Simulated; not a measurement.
I need a single point from a YAML input of RbLiO, space group Pnma. Use the program through its Python package. Settings: PBE, PAW, cutoff 517 eV, 3×5×2 k-points, fixed occupations.

`input.yaml`
```yaml
crystal:
  lattice:
    - [6.568, 0.0, 0.0]
    - [0.0, 3.518, 0.0]
    - [0.0, 0.0, 8.888]
  atoms:
    - { symbol: Rb, position: [0.9962, 0.25, 0.1797] }
    - { symbol: Rb, position: [0.5038, 0.75, 0.6797] }
    - { symbol: Rb, position: [0.4962, 0.25, 0.3203] }
    - { symbol: Rb, position: [0.0038, 0.75, 0.8203] }
    - { symbol: Li, position: [0.1043, 0.25, 0.4978] }
    - { symbol: Li, position: [0.3957, 0.75, 0.9978] }
    - { symbol: Li, position: [0.6043, 0.25, 0.0022] }
    - { symbol: Li, position: [0.8957, 0.75, 0.5022] }
    - { symbol: O, position: [0.3121, 0.25, 0.9522] }
    - { symbol: O, position: [0.1879, 0.75, 0.4522] }
    - { symbol: O, position: [0.8121, 0.25, 0.5478] }
    - { symbol: O, position: [0.6879, 0.75, 0.0478] }
kpoints:
  mp_grid: { grid: [3, 5, 2] }
hamiltonian:
  xc: pbe
scf:
  occupations: { method: fixed }
  mixing: { preconditioner: local_kerker }
basis:
  ecutwfc: "19 Ha"
  xc_grid: 4
output:
  forces: true
```

`yaml_run_rblio.py`:
```python
"""RbLiO from YAML text."""

import dft as az
import numpy as np
import yaml


def main() -> None:
    with open("input.yaml") as handle:
        tree = yaml.safe_load(handle)
    print("sections:", list(tree))
    out = az.Session.from_dict(tree).plan(threads=1).execute()
    report = out.report

    energy = report["free_energy_ev"]
    print("RbLiO: {:.6f} eV = {:.6f} Ry = {:.6f} Ha".format(energy, energy / 13.605693, energy / 27.211386))
    print("Fermi level {:.4f} eV, {} k-points, {} symmetry operations".format(report["fermi_energy_ev"], report["n_kpoints"], report["n_symmetry_ops"]))

    # forces, one row an atom
    forces = np.array(report["forces_ev_ang"])
    norms = np.linalg.norm(forces, axis=1)
    print("largest force {:.4f} eV/A on atom {}".format(norms.max(), norms.argmax()))
    print(np.array2string(forces, precision=4, suppress_small=True))


if __name__ == "__main__":
    main()
```

```console
$ python yaml_run_rblio.py
sections: ['crystal', 'kpoints', 'hamiltonian', 'scf', 'basis', 'output']
RbLiO: -16164.475178 eV = -1188.067023 Ry = -594.033511 Ha
Fermi level 4.8247 eV, 12 k-points, 8 symmetry operations
largest force 0.0481 eV/A on atom 5
[[ 0.0069  0.     -0.0223]
 [-0.0069  0.     -0.0223]
 [ 0.0069  0.      0.0223]
 [-0.0069  0.      0.0223]
 [-0.0445  0.      0.0184]
 [ 0.0445  0.      0.0184]
 [-0.0445  0.     -0.0184]
 [ 0.0445  0.     -0.0184]
 [ 0.0274  0.      0.0218]
 [-0.0274  0.      0.0218]
 [ 0.0274  0.     -0.0218]
 [-0.0274  0.     -0.0218]]
```

Reading the output:
- The settings weren't tested for convergence.
- An absolute Fermi energy rests on an arbitrary zero of the periodic potential and has no direct meaning.
- The structure is a deposited one; some such entries were measured under pressure or heat, so a shift against it needn't be the functional's error alone.
- Timing: 5.6 s on 1 thread of Intel(R) Xeon(R) Platinum 8488C (Sapphire Rapids) (shared host), peak memory 0.8 GiB.

(Lines on the test bed's own set-up are left out of the output.)
